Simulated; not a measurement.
SnAs:

```
Sn As
1.0
     0.00000    2.84050    2.84050
     2.84050    0.00000    2.84050
     2.84050    2.84050    0.00000
Sn As
1 1
Direct
  0.00000 0.00000 0.00000
  0.50000 0.50000 0.50000
```

Base run:

* Program: an electronic-structure code
* Functional: PBEsol
* Potentials or basis: all-electron LAPW, scalar-relativistic
* Cutoff: 228 eV
* Density cutoff: 911 eV
* Basis error allowed: 0.001 eV/atom
* k mesh: 8 × 8 × 8
* Occupations: fermi-dirac, width 0.05 eV
* Spin: no spin polarisation

Its results: pressure 1.4 GPa.

**Question.** The run is repeated on the same cell with these changes: functional from PBEsol to r2SCAN. What comes out?

**Answer.** Pressure 2.9 GPa.

Not every run made on this cell is shown here.

Time and hardware: of two timed runs behind this (inputs of 2 atoms), the shorter took 10 s of wall time and the longer 13 s, on one thread of Arm Neoverse V2. The hosts were shared with other jobs. The program was a development build.
